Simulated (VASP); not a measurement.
# Te2Pd (P-3m1) in VASP: further runs, part 2 of 2

VASP 6.6.1. The steps go on from the part before.

**3. Relaxation of cell and atoms, PBEsol+D3(BJ)**

This run uses another cell than the first one, of 22.65 Å³/atom, 0.939 times its volume.

INCAR reads:

```
SYSTEM = Te2Pd
PREC     = Accurate       ! precision mode
ENCUT    = 520            ! plane-wave cutoff, eV
EDIFF    = 1E-7           ! SCF threshold, eV
ISMEAR   = 0              ! smearing method
SIGMA    = 0.02           ! smearing width, eV
LREAL    = .FALSE.        ! projectors in reciprocal space
LASPH    = .TRUE.         ! aspherical terms in the spheres
NELM     = 80             ! most SCF steps
ALGO     = Fast           ! electronic algorithm
ISIF     = 3              ! what is computed and relaxed
LWAVE    = .FALSE.        ! write WAVECAR
LCHARG   = .FALSE.        ! write CHGCAR
GGA      = PS             ! functional
IVDW     = 12             ! dispersion correction
IBRION   = 2              ! ionic algorithm
NSW      = 80             ! ionic steps
EDIFFG   = -0.002         ! ionic threshold
```

KPOINTS reads:

```
regular mesh
0
G
  3 3 1
  0 0 0
```

POSCAR reads:

```
Te2Pd                                   
1.0
    3.7325399905     -0.0000000000      0.0000000000
   -1.8662699953      3.2324744506     -0.0000000000
   -0.0000000000     -0.0000000000      5.6312626380
  Te              Pd            
     2     1
Direct
     0.3333333300000021    0.6666666699999979    0.2774111727457253
     0.6666666699999979    0.3333333300000021    0.7225888272542746
     0.0000000000000000    0.0000000000000000    0.0000000000000000
```

Potentials or basis: VASP PAW PBE potentials, release 64 (Te, Pd).

The run is started by

```console
$ cat potpaw_PBE.64/Te/POTCAR potpaw_PBE.64/Pd/POTCAR > POTCAR
$ mpirun -np 1 vasp_std > vasp.out
```

OUTCAR:

```text
SYSTEM = Te2Pd
   PREC = Accurate
   ENCUT = 520
   EDIFF = 1E-7
   ISMEAR = 0
   LREAL = .FALSE.
   LASPH = .TRUE.
   NELM = 80
   ISIF = 3
   GGA = PS
   IVDW = 12
   IBRION = 2
   NSW = 80
   EDIFFG = -0.002
 IVDW          = 12

 ion  position               nearest neighbor table
   1  0.333  0.667  0.277-   3 2.66   3 2.66   3 2.66   2 3.31   2 3.31   2 3.31
   2  0.667  0.333  0.723-   3 2.66   3 2.66   3 2.66   1 3.31   1 3.31   1 3.31
   3  0.000  0.000  0.000-   1 2.66   2 2.66   1 2.66   2 2.66   2 2.66   1 2.66

  LATTYP: Found a hexagonal cell.
 ALAT       =     3.7325399905
 C/A-ratio  =     1.5086945223

  Lattice vectors:

 A1 = (   3.7325399905,   0.0000000000,   0.0000000000)
 A2 = (  -1.8662699953,   3.2324744506,   0.0000000000)
 A3 = (   0.0000000000,   0.0000000000,   5.6312626380)

Analysis of symmetry for initial positions (statically):
=====================================================================
 Subroutine PRICEL returns:
[... 168 lines left out ...]
      5       4.3081      2.00000
      6       5.6459      2.00000
      7       5.6459      2.00000
      8       6.1641      2.00000
      9       9.7853      0.00000
     10       9.7853      0.00000
     11      10.4025      0.00000
     12      10.4025      0.00000
     13      10.8371      0.00000
     14      13.2337      0.00000
[... 23 lines left out ...]
      2      -2.2457      2.00000
      3       3.1799      2.00000
      4       3.5859      2.00000
      5       3.5859      2.00000
      6       5.0132      2.00000
      7       5.0132      2.00000
      8       6.1845      2.00000
      9       6.6123      2.00000
     10       7.7967      2.00000
     11       7.7967      2.00000
     12       8.4566      1.50000
     13       8.4566      1.50000
     14      11.8458      0.00000
     15      17.7524      0.00000

------------------------ aborting loop because EDIFF is reached ----------------------------------------

 Edisp (eV)   -1.60889

 E8    (eV) :    -1.0858

  FORCE on cell =-STRESS in cart. coord.  units (eV):
  Direction    XX          YY          ZZ          XY          YZ          ZX
  --------------------------------------------------------------------------------------
  -------------------------------------------------------------------------------------
  Total       0.00242     0.00242     0.00027    -0.00000     0.00000     0.00000
  in kB       0.05717     0.05717     0.00643    -0.00000     0.00000     0.00000
  external pressure =        0.04 kB  Pullay stress =        0.00 kB

 VOLUME and BASIS-vectors are now :
 -----------------------------------------------------------------------------
  energy-cutoff  :      520.00
  volume of cell :       67.94
      direct lattice vectors                 reciprocal lattice vectors
     3.732539990  0.000000000  0.000000000     0.267914075  0.154680264  0.000000000
    -1.866269995  3.232474451  0.000000000     0.000000000  0.309360527  0.000000000
     0.000000000  0.000000000  5.631262638     0.000000000  0.000000000  0.177580068

 POSITION                                       TOTAL-FORCE (eV/Angst)
 -----------------------------------------------------------------------------------
     -0.00000      2.15498      1.56218        -0.000000     -0.000000     -0.000121
      1.86627      1.07749      4.06909         0.000000      0.000000      0.000121
      0.00000      0.00000      0.00000         0.000000      0.000000      0.000000
 -----------------------------------------------------------------------------------
    total drift:                               -0.000000     -0.000000     -0.000000

  FREE ENERGIE OF THE ION-ELECTRON SYSTEM (eV)
  ---------------------------------------------------
  free  energy   TOTEN  =       -16.2199617074 eV

  energy  without entropy=      -16.2159670057  energy(sigma->0) =      -16.21796436

 reached required accuracy - stopping structural energy minimisation
```

CONTCAR:

```text
Te2Pd
   1.00000000000000
     3.7325399904999998    0.0000000000000000    0.0000000000000000
    -1.8662699952999999    3.2324744505999998    0.0000000000000000
     0.0000000000000000    0.0000000000000000    5.6312626379999999
  Te              Pd
     2     1
Direct
     0.3333333300000021    0.6666666699999979    0.2774111727457225
     0.6666666699999979    0.3333333300000021    0.7225888272542775
     0.0000000000000000    0.0000000000000000    0.0000000000000000

  0.00000000E+00  0.00000000E+00  0.00000000E+00
  0.00000000E+00  0.00000000E+00  0.00000000E+00
  0.00000000E+00  0.00000000E+00  0.00000000E+00
```

Wall time 14 s (1 thread of Intel Xeon Platinum 8259CL at 2.50GHz (Skylake/Cascade Lake), shared host); peak memory 0.17 GiB.

What came out:

```
Free energy                : -16.2200 eV
Pressure after relaxing    : 0.0 GPa
Band gap on the k mesh     : none (metal or under the smearing width)
Dispersion energy per atom : -0.536 eV
```

Final structure:
```
CELL_PARAMETERS angstrom
3.73254 0.00000 0.00000
-1.86627 3.23247 0.00000
0.00000 0.00000 5.63126
ATOMIC_POSITIONS crystal
Te 0.33333 0.66667 0.27741
Te 0.66667 0.33333 0.72259
Pd 0.00000 0.00000 0.00000
```

Caveat: the k mesh is coarse (spacing up to 1.12 Å⁻¹), so the values aren't converged; the relaxation stopped at its first step, so nothing moved; the PAW data sets were made with another functional, which shifts forces and pressure a little; pairwise dispersion overbinds metals, which lowers pressure and volume. The run has no spin-orbit coupling, so splittings on Te are missing.
